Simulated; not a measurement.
Layered crystal of ZrBrN, relaxed:

```yaml
crystal:
  lattice:
    - [3.60214, 0.00000, 0.00000]
    - [0.00000, 4.10818, 0.00000]
    - [0.00000, 0.00000, 8.67593]
  atoms:
    - { symbol: Zr, position: [0.00000, 0.50000, 0.10172] }
    - { symbol: Zr, position: [0.50000, 0.00000, 0.89828] }
    - { symbol: Br, position: [0.50000, 0.50000, 0.34219] }
    - { symbol: Br, position: [0.00000, 0.00000, 0.65781] }
    - { symbol: N, position: [0.50000, 0.50000, 0.96694] }
    - { symbol: N, position: [0.00000, 0.00000, 0.03306] }
```

The calculation used DFT PBE+D3(BJ), scalar-relativistic, plane waves, PAW. Cutoff 420 eV; k points 8×8×4 on the computed 6-atom cell (Γ-centred); Gaussian smearing, width 0.02 eV; no spin polarisation.

Problem. What does it cost to take out one layer and relax it free-standing?

Solution. 15.9 meV/Å² (39 meV/atom). The layer's area changes by -0.1 %. The gap on the mesh goes from 1.81 eV to 1.84 eV. The layer is isolated along c and computed on a 8×8×1 mesh.

Gaps are read on the k meshes alone.

Of two of the runs behind this (PBE+D3(BJ) cell relaxation; inputs of 6 atoms), the shorter took 75 s of wall time and the longer 81 s, on 1 to 2 threads (processor not recorded). The program was a development build.
